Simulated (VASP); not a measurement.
Here is a VASP 6.6.1 calculation.

The input INCAR:

```
ALGO = Normal
EDIFF = 1E-6
ENCUT = 520
GGA = PE
ISIF = 2
ISMEAR = 0
LASPH = T
LCHARG = T
LELF = T
LREAL = F
LVHAR = T
LWAVE = F
NBANDS = 16
NELM = 100
PREC = Accurate
SIGMA = 0.028000000000000004
```

Contents of KPOINTS:

```
k-points
0
Gamma
  8 8 8
```

The input POSCAR:

```
InTe
1.0
    0.0000000000      3.0800000000      3.0800000000
    3.0800000000      0.0000000000      3.0800000000
    3.0800000000      3.0800000000      0.0000000000
Te In
1 1
Direct
    0.5000000000      0.5000000000      0.5000000000
    0.0000000000      0.0000000000      0.0000000000
```

Potentials or basis: VASP PAW PBE potentials, release 64 (Te, In_d).

Launch:

```sh
$ cat potpaw_PBE.64/Te/POTCAR potpaw_PBE.64/In_d/POTCAR > POTCAR
$ mpirun -np 1 vasp_std > vasp.out
```

Task: Predict the band gap on the k mesh.

Result: None (metal or under the smearing width).

Task: Estimate the pressure.

Result: 3.0 GPa.

The run has no spin-orbit coupling, so splittings on Te are missing.

Run time: the PBE single point behind this (2 atoms in its input) took 16 s (wall time) on one MPI rank of AMD EPYC 9R45 (Zen 5). The host was shared, so the time is rough.
